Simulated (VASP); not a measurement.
The system is SrCu2As2.

```
Sr As Cu
1.0
    -2.09277    2.09277    5.41093
     2.09277   -2.09277    5.41093
     2.09277    2.09277   -5.41093
Sr As Cu
1 2 2
Cartesian
  0.0000 0.0000 0.0000
  0.0000 0.0000 4.0070
  0.0000 0.0000 6.8149
  0.0000 2.0928 2.7055
  2.0928 0.0000 2.7055
```

The cell is a database's computed one.

```yaml
Program: VASP 6.6.1
Task: relaxation of cell and atoms
Functional: PBE
Potentials_or_basis: VASP PAW PBE potentials, release 64 (Sr_sv, As, Cu)
Cutoff: 600 eV
k_mesh: 7 × 7 × 7
Occupations: fermi-dirac, width 0.05 eV
Spin: no spin polarisation
```

At the start: pressure 2.3 GPa; volume 18.96 Å³/atom.

Q: How do energy, volume and symmetry change on relaxing?

A: Over 8 steps the energy falls by 5.1 meV/atom and the volume is 19.55 Å³/atom (+3.1 %); space group I4/mmm (No. 139, to 0.05 Å).

The path:
| step | energy change (eV) | largest force (eV/Å) | pressure (GPa) | volume (Å³) |
| --- | --- | --- | --- | --- |
| 1 | 0.0000 | 0.1790 | 2.34 | 94.79 |
| 2 | -0.0199 | 0.0335 | -0.76 | 98.64 |
| 3 | -0.0221 | 0.0152 | -0.06 | 97.69 |
| 4 | -0.0232 | 0.0061 | -0.04 | 97.67 |
| 5 | -0.0251 | 0.0225 | 0.00 | 97.62 |
| 6 | -0.0252 | 0.0327 | 0.02 | 97.61 |
| 7 | -0.0254 | 0.0177 | 0.02 | 97.68 |
| 8 | -0.0254 | 0.0019 | 0.00 | 97.75 |

Final structure:
```xyz
5
Lattice="-2.0963 2.0963 5.5610 2.0963 -2.0963 5.5610 2.0963 2.0963 -5.5610" Properties=species:S:1:pos:R:3 pbc="T T T"
Sr    2.0963    2.0963   -5.5610
As    0.0000    0.0000    4.1240
As    0.0000    0.0000    6.9980
Cu    0.0000    2.0963    2.7805
Cu    2.0963    0.0000    2.7805
```

The PBE cell relaxation behind this (5 atoms in its input) needed 17 min (wall time) on one MPI rank of Intel Xeon Platinum 8559C (Emerald Rapids). Command: `mpirun -np 1 vasp_std > vasp.out`. The host was shared, so the time is rough.
